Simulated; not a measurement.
Crystal: VRu.

```
Ru V
1.0
     2.99000    0.00000    0.00000
     0.00000    2.99000    0.00000
     0.00000    0.00000    2.99000
Ru V
1 1
Direct
  0.00000 0.00000 0.00000
  0.50000 0.50000 0.50000
```

Base run:

* Program: an electronic-structure code
* Functional: PBE
* Potentials or basis: built-in PAW
* Cutoff: 420 eV (not typed: the program's choice for these potentials)
* k mesh: 9 × 9 × 9
* Occupations: fermi-dirac, width 0.05 eV
* Spin: no spin polarisation

Its results: band gap on the k mesh none (metal or under the smearing width); pressure 4.0 GPa.

Q: The run is repeated on the same cell with these changes: spin from no spin polarisation to collinear spin, ferromagnetic start. What comes out?

A: Band gap on the k mesh none (metal or under the smearing width); pressure 4.5 GPa; net moment 0.50 μB per cell; site moments Ru -0.03; V +0.47 μB.

Of two timed runs behind this (PBE single point; inputs of 2 atoms), the shorter took 0.68 s of wall time and the longer 4.6 s, on 2 threads of Arm Neoverse V1. The hosts were shared, and the program was a development build.
